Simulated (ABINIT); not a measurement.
# MnIr (P4/mmm) in ABINIT: further runs

One crystal, MnIr, is run at these levels: PBE; tasks: single point.

Everything below comes from runs of ABINIT 10.8.3 (patched build). Logs are shortened: lines on timing, memory, paths and dates and some standing lists are left out, and cuts for length are marked. The log counts tension as positive stress, the text compression.

## (1) The structure

It takes space group P4/mmm (No. 123, tetragonal). The conventional cell has a = 2.726 Å, b = 2.726 Å, c = 3.643 Å, α = 90.00°, β = 90.00°, γ = 90.00°. Ir (site symmetry 4/mmm) has 8 Mn at 2.65 Å and 4 Ir at 2.73 Å as nearest neighbours. Mn (site symmetry 4/mmm) is surrounded by 8 Ir at 2.65 Å and 4 Mn at 2.73 Å.

## (2) Single point, PBE

Input file run.abi:

```
# Pseudopotentials
pp_dirpath "./"
pseudos "Ir.GGA_PBE-JTH.xml, Mn.GGA_PBE-JTH.xml"

# Structure
acell 3*1.0 Angstrom
rprim
     2.7258966415     0.0000000000     0.0000000000
     0.0000000000     2.7258966415     0.0000000000
     0.0000000000     0.0000000000     3.6430000000
ntypat 2
znucl 77 25
natom 2
typat 1 2
xred
     0.0000000000     0.0000000000     0.0000000000
     0.5000000000     0.5000000000     0.5000000000

# Plane-wave basis
ecut 26.0
pawecutdg 48.0
pawxcdev 0

# k points
kptopt 1
ngkpt 8 8 6
nshiftk 1
shiftk 0.0 0.0 0.0

# Exchange and correlation
ixc 11

# Bands and occupations
nband 19
occopt 3
tsmear 0.05 eV

# SCF cycle
nstep 100
tolvrs 1.0e-9

# Output
iomode 3
prtwf 0
prteig 0
prtebands 0
prtden 1
prtvha 1
prtvclmb 1
prtpot 1
```

Potentials or basis: JTH PAW PBE v2.0.

Command:

```
> abinit run.abi > log 2>&1
```

run.abo:

```text
.Version 10.8.3 of ABINIT
 Symmetries : space group P4/m m m (#123); Bravais tP (primitive tetrag.)
================================================================================
 Values of the parameters that define the memory need of the present run
     intxc =       0    ionmov =       0      iscf =      17    lmnmax =      18
     lnmax =       6     mgfft =      32  mpssoang =       3    mqgrid =    3001
     natom =       2  nloc_mem =       2    nspden =       1   nspinor =       1
    nsppol =       1      nsym =      16    n1xccc =       1    ntypat =       2
    occopt =       3   xclevel =       2
       mpw =        1179          nfft =       18432          nkpt =          60
 PAW method is used; the additional fine FFT grid is defined by:
   mgfftf=        45    nfftf =     58320
================================================================================
================================================================================

--------------------------------------------------------------------------------
------------- Echo of variables that govern the present computation ------------
--------------------------------------------------------------------------------
 -outvars: echo values of preprocessed input variables --------
            acell      1.8897261259E+00  1.8897261259E+00  1.8897261259E+00 Bohr
              amu      1.92220000E+02  5.49380500E+01
             ecut      2.60000000E+01 Hartree
                       outvar_i_n : Printing only first  50 k-points.
              ixc          11
                       outvar_i_n : Printing only first  50 k-points.
         kptrlatt        8    0    0      0    8    0      0    0    6
          kptrlen      4.12095848E+01
            natom           2
            nband          19
            ngfft          24      24      32
          ngfftdg          36      36      45
             nkpt          60
            nstep         100
             nsym          16
           ntypat           2
                       prtocc : prtvol=0, do not print more k-points.
           occopt           3
        pawecutdg      4.80000000E+01 Hartree
         pawxcdev           0
        prtebands           0
           prteig           0
           prtpot           1
         prtvclmb           1
           prtvha           1
            prtwf           0
            rprim      2.7258966415E+00  0.0000000000E+00  0.0000000000E+00
                       0.0000000000E+00  2.7258966415E+00  0.0000000000E+00
                       0.0000000000E+00  0.0000000000E+00  3.6430000000E+00
          spgroup         123
           tolvrs      1.00000000E-09
           tsmear      1.83746611E-03 Hartree
            typat      1  2
           useylm           1
                       outvars : Printing only first  50 k-points.
           xangst      0.0000000000E+00  0.0000000000E+00  0.0000000000E+00
                       1.3629483207E+00  1.3629483207E+00  1.8215000000E+00
            xcart      0.0000000000E+00  0.0000000000E+00  0.0000000000E+00
                       2.5755990500E+00  2.5755990500E+00  3.4421361383E+00
             xred      0.0000000000E+00  0.0000000000E+00  0.0000000000E+00
[... 140 lines left out ...]
    2      1.36294832075000     1.36294832075000     1.82150000000000

 cartesian forces (hartree/bohr) at end:
    1     -0.00000000000000    -0.00000000000000    -0.00000000000000
    2     -0.00000000000000    -0.00000000000000    -0.00000000000000
 frms,max,avg= 0.0000000E+00 0.0000000E+00   0.000E+00  0.000E+00  0.000E+00 h/b

 cartesian forces (eV/Angstrom) at end:
    1     -0.00000000000000    -0.00000000000000    -0.00000000000000
    2     -0.00000000000000    -0.00000000000000    -0.00000000000000
 frms,max,avg= 0.0000000E+00 0.0000000E+00   0.000E+00  0.000E+00  0.000E+00 e/A
 length scales=  1.889726125908  1.889726125908  1.889726125908 bohr
              =  1.000000000000  1.000000000000  1.000000000000 angstroms
 Fermi (or HOMO) energy (hartree) =   0.42853   Average Vxc (hartree)=  -0.47152
 Eigenvalues (hartree) for nkpt=  60  k points:
 kpt#   1, nband= 19, wtk=  0.00260, kpt=  0.0000  0.0000  0.0000 (reduced coord)
  -2.48625   -1.38540   -1.37808   -1.37808   -1.33696   -1.33286   -1.33286    0.08463
   0.21317    0.21739    0.34429    0.34429    0.38229    0.41147    0.43611    0.47343
   0.48759    0.48759    0.54665
      occupation numbers for kpt#   1
   2.00000    2.00000    2.00000    2.00000    2.00000    2.00000    2.00000    2.00000
   2.00000    2.00000    2.00000    2.00000    2.00000    1.99981    0.03179    0.00000
   0.00000    0.00000    0.00000
 prteigrs : prtvol=0 or 1, do not print more k-points.

--- !EnergyTerms
iteration_state     : {dtset: 1, }
comment             : Components of total free energy in Hartree
kinetic             :  2.22396043928891E+01
hartree             :  2.90659762654434E+01
xc                  : -7.36385718547063E+00
Ewald energy        : -1.44297674507570E+02
psp_core            :  1.06581362257166E+01
local_psp           : -9.12211144627321E+01
PAW spherical_terms : -9.52188681457878E-01
internal            : -1.81871117953182E+02
'-kT*entropy'       : -8.68011140145733E-04
total_energy        : -1.81871985964322E+02
total_energy_eV     : -4.94898885739879E+03
...

--- !EnergyTermsDC
iteration_state     : {dtset: 1, }
comment             : '"Double-counting" decomposition of free energy'
band_energy         : -1.62058909973522E+01
Ewald energy        : -1.44297674507570E+02
psp_core            :  1.06581362257166E+01
xc_dc               : -2.71207567847499E+01
PAW spherical_terms : -4.90493048705659E+00
internal            : -1.81871116551012E+02
'-kT*entropy'       : -8.68011140145733E-04
total_energy_dc     : -1.81871984562152E+02
total_energy_dc_eV  : -4.94898881924382E+03
...

--- !EnergyTermsWithPAWCore
iteration_state     : {dtset: 1, }
comment             : 'Components of total free energy, including PAW core contributions'
Total energy        : -1.89865334716705E+04
Total energy DC     : -1.89865334702683E+04
Total energy (eV)   : -5.16649895769871E+05
Total energy DC (eV): -5.16649895731716E+05
...

 Cartesian components of stress tensor (hartree/bohr^3)
  sigma(1 1)=  6.76291456E-04  sigma(3 2)=  0.00000000E+00
  sigma(2 2)=  6.76291456E-04  sigma(3 1)=  0.00000000E+00
  sigma(3 3)=  3.72100909E-04  sigma(2 1)=  0.00000000E+00

-Cartesian components of stress tensor (GPa)         [Pressure= -1.6914E+01 GPa]
- sigma(1 1)=  1.98971816E+01  sigma(3 2)=  0.00000000E+00
- sigma(2 2)=  1.98971816E+01  sigma(3 1)=  0.00000000E+00
- sigma(3 3)=  1.09475867E+01  sigma(2 1)=  0.00000000E+00

== END DATASET(S) ==============================================================
================================================================================

 -outvars: echo values of variables after computation  --------
            acell      1.8897261259E+00  1.8897261259E+00  1.8897261259E+00 Bohr
           etotal     -1.8187198456E+02
            fcart     -0.0000000000E+00 -0.0000000000E+00 -0.0000000000E+00
                      -0.0000000000E+00 -0.0000000000E+00 -0.0000000000E+00
            rprim      2.7258966415E+00  0.0000000000E+00  0.0000000000E+00
                       0.0000000000E+00  2.7258966415E+00  0.0000000000E+00
                       0.0000000000E+00  0.0000000000E+00  3.6430000000E+00
           strten      6.7629145586E-04  6.7629145586E-04  3.7210090867E-04
                       0.0000000000E+00  0.0000000000E+00  0.0000000000E+00
           xangst      0.0000000000E+00  0.0000000000E+00  0.0000000000E+00
                       1.3629483207E+00  1.3629483207E+00  1.8215000000E+00
             xred      0.0000000000E+00  0.0000000000E+00  0.0000000000E+00
                       5.0000000000E-01  5.0000000000E-01  5.0000000000E-01
 Calculation completed.
```

It took 50 s on 1 thread of Arm Neoverse V1, shared host; peak memory 0.14 GiB.

Results:

| Quantity | Value |
| --- | --- |
| Free energy | -4948.9888 eV |
| Pressure | -16.9 GPa |
| Band gap on the k mesh | none (metal or under the smearing width) |
| Valence electrons inside the program's atomic spheres | Ir 13.54; Mn 13.21 |

Stress tensor (GPa, compression positive):
```
-19.90   0.00   0.00
  0.00 -19.90   0.00
  0.00   0.00 -10.95
```

Levels at points of the mesh, in eV from the Fermi level:
| k point | band 13 | band 14 | band 15 | band 16 | band 17 | band 18 |
| --- | --- | --- | --- | --- | --- | --- |
| (0.00, 0.00, 0.00) | -1.26 | -0.46 | 0.21 | 1.22 | 1.61 | 1.61 |
| (0.50, 0.00, 0.00) | -1.82 | -1.74 | -0.69 | -0.46 | -0.05 | 2.19 |
| (0.50, 0.50, 0.00) | 1.15 | 1.33 | 1.72 | 1.72 | 1.87 | 2.02 |
| (0.00, 0.00, 0.50) | -1.33 | -1.33 | -0.55 | -0.31 | -0.31 | 0.21 |
| (0.50, 0.00, 0.50) | -1.11 | -0.09 | -0.08 | 1.00 | 1.24 | 1.27 |
| (0.50, 0.50, 0.50) | -2.02 | -0.75 | -0.06 | 1.15 | 1.88 | 5.33 |

Spin-orbit coupling is left out, which matters for the levels of Ir. Spin polarisation is off, so any magnetic state and its effect on volume and gap are missing.

## (3) Single point, PBE, collinear spin, ferromagnetic start

Edit run.abi of step 2 so:

```diff
@@ -33,5 +33,11 @@
 # Bands and occupations
-nband 19
+nband 21
 occopt 3
 tsmear 0.05 eV
+
+# Spin
+nsppol 2
+spinat
+     0.0000000000     0.0000000000     0.6000000000
+     0.0000000000     0.0000000000     4.0000000000
```

Potentials or basis: JTH PAW PBE v2.0.

Command:

```
> abinit run.abi > log 2>&1
```

run.abo:

```text
.Version 10.8.3 of ABINIT
 Symmetries : space group P4/m m m (#123); Bravais tP (primitive tetrag.)
================================================================================
 Values of the parameters that define the memory need of the present run
     intxc =       0    ionmov =       0      iscf =      17    lmnmax =      18
     lnmax =       6     mgfft =      32  mpssoang =       3    mqgrid =    3001
     natom =       2  nloc_mem =       2    nspden =       2   nspinor =       1
    nsppol =       2      nsym =      16    n1xccc =       1    ntypat =       2
    occopt =       3   xclevel =       2
       mpw =        1179          nfft =       18432          nkpt =          60
 PAW method is used; the additional fine FFT grid is defined by:
   mgfftf=        45    nfftf =     58320
================================================================================
================================================================================

--------------------------------------------------------------------------------
------------- Echo of variables that govern the present computation ------------
--------------------------------------------------------------------------------
 -outvars: echo values of preprocessed input variables --------
            acell      1.8897261259E+00  1.8897261259E+00  1.8897261259E+00 Bohr
              amu      1.92220000E+02  5.49380500E+01
             ecut      2.60000000E+01 Hartree
                       outvar_i_n : Printing only first  50 k-points.
              ixc          11
                       outvar_i_n : Printing only first  50 k-points.
         kptrlatt        8    0    0      0    8    0      0    0    6
          kptrlen      4.12095848E+01
[... 449 lines left out ...]
total_energy_dc     : -1.81877004812926E+02
total_energy_dc_eV  : -4.94912542722667E+03
...

--- !EnergyTermsWithPAWCore
iteration_state     : {dtset: 1, }
comment             : 'Components of total free energy, including PAW core contributions'
Total energy        : -1.89865384863848E+04
Total energy DC     : -1.89865384905191E+04
Total energy (eV)   : -5.16650032227200E+05
Total energy DC (eV): -5.16650032339699E+05
...

 Cartesian components of stress tensor (hartree/bohr^3)
  sigma(1 1)=  4.48085693E-04  sigma(3 2)=  0.00000000E+00
  sigma(2 2)=  4.48085693E-04  sigma(3 1)=  0.00000000E+00
  sigma(3 3)=  2.09463505E-04  sigma(2 1)=  0.00000000E+00

-Cartesian components of stress tensor (GPa)         [Pressure= -1.0843E+01 GPa]
- sigma(1 1)=  1.31831362E+01  sigma(3 2)=  0.00000000E+00
- sigma(2 2)=  1.31831362E+01  sigma(3 1)=  0.00000000E+00
- sigma(3 3)=  6.16262907E+00  sigma(2 1)=  0.00000000E+00

== END DATASET(S) ==============================================================
================================================================================

 -outvars: echo values of variables after computation  --------
            acell      1.8897261259E+00  1.8897261259E+00  1.8897261259E+00 Bohr
           etotal     -1.8187700481E+02
            fcart     -0.0000000000E+00 -0.0000000000E+00 -0.0000000000E+00
                      -0.0000000000E+00 -0.0000000000E+00 -0.0000000000E+00
            rprim      2.7258966415E+00  0.0000000000E+00  0.0000000000E+00
                       0.0000000000E+00  2.7258966415E+00  0.0000000000E+00
                       0.0000000000E+00  0.0000000000E+00  3.6430000000E+00
           strten      4.4808569299E-04  4.4808569299E-04  2.0946350475E-04
                       0.0000000000E+00  0.0000000000E+00  0.0000000000E+00
           xangst      0.0000000000E+00  0.0000000000E+00  0.0000000000E+00
                       1.3629483207E+00  1.3629483207E+00  1.8215000000E+00
             xred      0.0000000000E+00  0.0000000000E+00  0.0000000000E+00
                       5.0000000000E-01  5.0000000000E-01  5.0000000000E-01
 Calculation completed.
```

Wall time 2.1 min (1 thread of Arm Neoverse V1, shared host); peak memory 0.2 GiB.

What came out:

```
Free energy                                           : -4949.1254 eV
Pressure                                              : -10.8 GPa
Band gap on the k mesh                                : none (metal or under the smearing width)
Net moment                                            : 1.46 μB per cell
Site moments                                          : Ir -0.17; Mn +1.58 μB
Valence electrons inside the program's atomic spheres : Ir 13.55; Mn 13.20
```

Caveat: small starting moments can end in a higher magnetic state in this program. Spin-orbit coupling is left out, which matters for the levels of Ir.

## (4) Single point, PBE, collinear spin, ferromagnetic start

Edit run.abi of step 3 so:

```diff
@@ -40,4 +40,4 @@
 spinat
-     0.0000000000     0.0000000000     0.6000000000
-     0.0000000000     0.0000000000     4.0000000000
+     0.0000000000     0.0000000000     1.5000000000
+     0.0000000000     0.0000000000     5.0000000000
```

Command:

```
> abinit run.abi > log 2>&1
```

Wall time 2.5 min (1 thread of Arm Neoverse V1, shared host); peak memory 0.2 GiB.

It converged, with:

```
Free energy                                           : -4949.1254 eV
Pressure                                              : -10.8 GPa
Band gap on the k mesh                                : none (metal or under the smearing width)
Net moment                                            : 1.46 μB per cell
Site moments                                          : Ir -0.17; Mn +1.58 μB
Valence electrons inside the program's atomic spheres : Ir 13.55; Mn 13.20
```

Stress tensor (GPa, compression positive):
```
-13.18   0.00   0.00
  0.00 -13.18   0.00
  0.00   0.00  -6.16
```

Levels at points of the mesh, in eV from the Fermi level:
Spin up:
| k point | band 11 | band 12 | band 13 | band 14 | band 15 | band 16 | band 17 | band 18 | band 19 | band 20 |
| --- | --- | --- | --- | --- | --- | --- | --- | --- | --- | --- |
| (0.00, 0.00, 0.00) | -2.54 | -2.54 | -1.74 | -1.03 | -0.56 | 0.82 | 1.22 | 1.22 | 3.07 | 5.46 |
| (0.50, 0.00, 0.00) | -3.84 | -2.53 | -2.40 | -1.87 | -1.44 | -0.76 | -0.59 | 1.53 | 3.29 | 5.46 |
| (0.50, 0.50, 0.00) | -5.22 | 0.09 | 0.51 | 0.85 | 1.26 | 1.26 | 1.88 | 1.88 | 1.92 | 5.45 |
| (0.00, 0.00, 0.50) | -2.68 | -1.83 | -1.47 | -1.26 | -1.26 | -1.00 | -1.00 | -0.58 | 0.29 | 5.46 |
| (0.50, 0.00, 0.50) | -2.76 | -2.62 | -1.94 | -0.24 | -0.18 | 0.27 | 0.78 | 0.97 | 1.01 | 5.43 |
| (0.50, 0.50, 0.50) | -3.47 | -2.57 | -2.57 | -1.08 | -0.74 | 0.51 | 1.93 | 5.45 | 7.79 | 7.79 |
Spin down:
```
           k point  band 12  band 13  band 14  band 15  band 16  band 17
(0.00, 0.00, 0.00)    -2.15    -0.90    -0.23     1.02     1.95     2.04
(0.50, 0.00, 0.00)    -2.00    -1.34    -1.06    -0.76     0.45     0.59
(0.50, 0.50, 0.00)     1.67     1.83     1.84     2.00     2.00     2.04
(0.00, 0.00, 0.50)    -1.78    -1.40    -1.40     0.15     0.30     0.30
(0.50, 0.00, 0.50)    -2.08    -0.42    -0.11    -0.09     1.47     1.75
(0.50, 0.50, 0.50)    -1.59    -1.59    -0.76     0.98     1.67     1.85
```

Caveat: small starting moments can end in a higher magnetic state in this program; the moment fell far below its start of 5 μB, so a state of higher moment may lie lower in energy.

## (5) Single point, PBE, collinear spin, antiferromagnetic start

Edit run.abi of step 4 so:

```diff
@@ -40,4 +40,4 @@
 spinat
-     0.0000000000     0.0000000000     1.5000000000
-     0.0000000000     0.0000000000     5.0000000000
+     0.0000000000     0.0000000000     0.6000000000
+     0.0000000000     0.0000000000    -4.0000000000
```

Command:

```
> abinit run.abi > log 2>&1
```

Run time: 2.3 min. Hardware: 1 thread of Arm Neoverse V1, shared host; peak memory 0.2 GiB.

Results (log left out):

* Free energy: -4949.1254 eV
* Pressure: -10.8 GPa
* Band gap on the k mesh: none (metal or under the smearing width)
* Net moment: -1.46 μB per cell
* Site moments: Ir +0.17; Mn -1.58 μB
* Valence electrons inside the program's atomic spheres: Ir 13.55; Mn 13.20

Stress tensor (GPa, compression positive):
```
-13.18   0.00   0.00
  0.00 -13.18   0.00
  0.00   0.00  -6.16
```

Levels at points of the mesh, in eV from the Fermi level:
Spin up:
| k point | band 12 | band 13 | band 14 | band 15 | band 16 | band 17 |
| --- | --- | --- | --- | --- | --- | --- |
| (0.00, 0.00, 0.00) | -2.15 | -0.90 | -0.23 | 1.02 | 1.95 | 2.04 |
| (0.50, 0.00, 0.00) | -2.00 | -1.34 | -1.06 | -0.76 | 0.45 | 0.59 |
| (0.50, 0.50, 0.00) | 1.67 | 1.83 | 1.84 | 2.00 | 2.00 | 2.04 |
| (0.00, 0.00, 0.50) | -1.78 | -1.40 | -1.40 | 0.15 | 0.30 | 0.30 |
| (0.50, 0.00, 0.50) | -2.08 | -0.42 | -0.11 | -0.09 | 1.47 | 1.75 |
| (0.50, 0.50, 0.50) | -1.59 | -1.59 | -0.76 | 0.98 | 1.67 | 1.85 |
Spin down:
```tsv
k point	band 12	band 13	band 14	band 15	band 16	band 17	band 18	band 19
(0.00, 0.00, 0.00)	-2.54	-1.74	-1.03	-0.56	0.82	1.22	1.22	3.07
(0.50, 0.00, 0.00)	-2.53	-2.40	-1.87	-1.44	-0.76	-0.59	1.53	3.29
(0.50, 0.50, 0.00)	0.09	0.51	0.85	1.26	1.26	1.88	1.88	1.92
(0.00, 0.00, 0.50)	-1.83	-1.47	-1.26	-1.26	-1.00	-1.00	-0.58	0.29
(0.50, 0.00, 0.50)	-2.62	-1.94	-0.24	-0.18	0.27	0.78	0.97	1.01
(0.50, 0.50, 0.50)	-2.57	-2.57	-1.08	-0.74	0.51	1.93	5.45	7.79
```

Caveat: small starting moments can end in a higher magnetic state in this program.

## (6) Overview

```csv
spin,gap on the mesh (eV),pressure (GPa),moment (μB)
off,none,-16.9,-
"collinear, ferromagnetic start",none,-10.8,1.46
"collinear, antiferromagnetic start",none,-10.8,1.46
```

Alike in all rows: task single point; level PBE; potentials or basis JTH PAW PBE v2.0; cell as given; k mesh 8 × 8 × 6; cutoff (eV) 707; smearing fermi-dirac 0.05 eV.

Every run on the cell as given and a fine mesh finds a metal.

Caveats: small starting moments can end in a higher magnetic state in this program (some runs); the moment fell far below its start of 5 μB, so a state of higher moment may lie lower in energy (some runs).

Total energies depend on the potentials used, so only differences within one code and one set of settings carry meaning.
